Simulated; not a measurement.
# Li5OsO6: a trial structure relaxed

Aim: relax Li5OsO6 from this start, structure listed in a database for this formula (C2/m, No. 12), and see where it ends.

Computed with an electronic-structure code (DFT PBE, scalar-relativistic, plane waves, PAW, unless a step's input says otherwise).

## Step 1: Starting point

It takes space group C2/m (No. 12, monoclinic). The conventional cell has a = 5.003 Å, b = 8.690 Å, c = 4.969 Å, α = 90.00°, β = 109.45°, γ = 90.00°. Around Li (site symmetry 2) lie 6 O at 2.04 to 2.07 Å. Li (site symmetry 2) has 6 O at 2.04 to 2.15 Å in its first shell of neighbours. Li (site symmetry 2/m) has 6 O at 2.04 to 2.21 Å in its first shell of neighbours. Os (site symmetry 2/m) is surrounded by 6 O at 1.86 to 1.92 Å. O (site symmetry 1) is surrounded by 1 Os at 1.92 Å and 5 Li at 2.04 to 2.07 Å. Around O (site symmetry m) lie 1 Os at 1.86 Å and 5 Li at 2.07 to 2.21 Å.

Structure file:

```
Li Os O
1.0
     2.50145   -4.34487    0.00000
     2.50145    4.34487    0.00000
    -1.65442    0.00000    4.68545
Li Os O
5 1 6
Cartesian
  2.5014 2.8678 0.0000
  2.5014 -2.8678 0.0000
  1.6742 1.5834 2.3427
  1.6742 -1.5834 2.3427
  -0.8272 0.0000 2.3427
  2.5014 0.0000 0.0000
  0.0678 1.3534 3.5713
  3.2807 -1.3534 1.1142
  3.2807 1.3534 1.1142
  0.0678 -1.3534 3.5713
  2.3710 0.0000 3.6156
  0.9774 0.0000 1.0698
```

## Step 2: Quick check of gap, pressure and forces

The input, input.yaml:

```yaml
crystal:
  lattice:
    - [2.5014454323, -4.34487107, 0.0]
    - [2.5014454323, 4.34487107, 0.0]
    - [-1.6544187516, 0.0, 4.6854507169]
  atoms:
    - { symbol: Li, position: [0.16997475, 0.83002525, 0.0] }
    - { symbol: Li, position: [0.83002525, 0.16997475, 0.0] }
    - { symbol: Li, position: [0.31778616, 0.68221384, 0.5] }
    - { symbol: Li, position: [0.68221384, 0.31778616, 0.5] }
    - { symbol: Li, position: [0.0, 0.0, 0.5] }
    - { symbol: Os, position: [0.5, 0.5, 0.0], spin: 1.0 }
    - { symbol: O, position: [0.10986076, 0.42135591, 0.76220854] }
    - { symbol: O, position: [0.89013924, 0.57864409, 0.23779146] }
    - { symbol: O, position: [0.57864409, 0.89013924, 0.23779146] }
    - { symbol: O, position: [0.42135591, 0.10986076, 0.76220854] }
    - { symbol: O, position: [0.72912008, 0.72912008, 0.77166726] }
    - { symbol: O, position: [0.27087993, 0.27087993, 0.22833274] }
basis:
  ecutwfc: 420
kpoints:
  mp_grid: { grid: [4, 4, 4] }
hamiltonian:
  xc: pbe
scf:
  occupations: { method: gaussian, width: 0.1 }
  lower_state_search: "off"
output:
  forces: true
  stress: true
  eigenvalues: true
  populations: true
magnetization:
  spin_polarized: true
```

Run with:

```bash
dft run input.yaml --threads 1 --pin off --max-ram 2560MiB --backend cpu --events-out ev --progress --plain --runs-dir out
```

The log of the run, shortened:

```text
[...]
SCF converged after 14 iterations
an eigenvalue changed by more than its tolerance at an iteration that met the thresholds in force, so the SCF went on 1 time: the last check found none over its tolerance
Magnetization: 0.9697 μB (33.9849 up, 33.0151 down)
Absolute magnetization: 1.0042 μB (∫|ρ↑−ρ↓|, with the PAW one-centre terms)
Spin contamination: 0.0048 ħ² per cell (⟨S²⟩ above its minimum at these occupations)
[...]
Free energy (F): -15818.373344 eV
[...]
E sigma→0 (E₀):  -15818.362661 eV
Entropy (-TS):   -0.021365 eV (-1.780 meV/atom)
Fermi energy:    7.972252 eV
[...]
--- Forces (eV/Å), atoms counted from 1 ---
  atom   1  Li     0.00000000     0.03496121    -0.00000000
  atom   2  Li     0.00000000    -0.03496121     0.00000000
  atom   3  Li     0.00000000    -0.01871433     0.00000000
  atom   4  Li     0.00000000     0.01871433    -0.00000000
  atom   5  Li     0.00000000     0.00000000    -0.00000000
  atom   6  Os     0.00000000     0.00000000     0.00000000
  atom   7  O      0.05398518    -0.10719006     0.06388965
  atom   8  O     -0.05398518     0.10719006    -0.06388965
[...]
--- Stress (GPa, compression-positive) ---
        4.411647       0.000000      -1.206974
        0.000000       3.346012      -0.000000
       -1.206970      -0.000000       3.391192
  P = ⅓ Tr σ = 3.7163 GPa (37.163 kbar)
--- Band table (eV; the first three rows and the last of 48) ---
[...]
--- Löwdin populations: 12 sites ---
  site symbol       q [e]    m [muB]
     0     Li      2.2699     0.0087
     1     Li      2.2699     0.0087
     2     Li      2.2558     0.0025
     3     Li      2.2558     0.0025
     4     Li      2.2595     0.0069
     5     Os     14.0420     0.6056
     6      O      6.8940     0.0659
     7      O      6.8940     0.0659
     8      O      6.8940     0.0659
     9      O      6.8940     0.0659
    10      O      6.8017     0.0316
    11      O      6.8017     0.0316
  spilling = 0.006983 (of n_electrons = 67.000000)
```

It took 23 s on 1 thread of Arm Neoverse V2, shared host; peak memory 0.47 GiB.

Per atom:

| atom | moment in the atom's sphere (μB) | Löwdin electrons |
| --- | --- | --- |
| Li1 | 0.00 | 2.27 |
| Li2 | 0.00 | 2.27 |
| Li3 | 0.00 | 2.26 |
| Li4 | 0.00 | 2.26 |
| Li5 | 0.00 | 2.26 |
| Os6 | 0.40 | 14.04 |
| O7 | 0.05 | 6.89 |
| O8 | 0.05 | 6.89 |
| O9 | 0.05 | 6.89 |
| O10 | 0.05 | 6.89 |
| O11 | 0.02 | 6.80 |
| O12 | 0.02 | 6.80 |

The Löwdin counts miss 0.47 of the 67 electrons, which the atomic orbitals do not span, so they are no charges.

From the probe: pressure 3.7 GPa, largest force 0.24 eV/Å, gap on this mesh none (metal). By this gap the next run takes a mesh of 10×10×8.

(Part 1 of 2 ends here.)
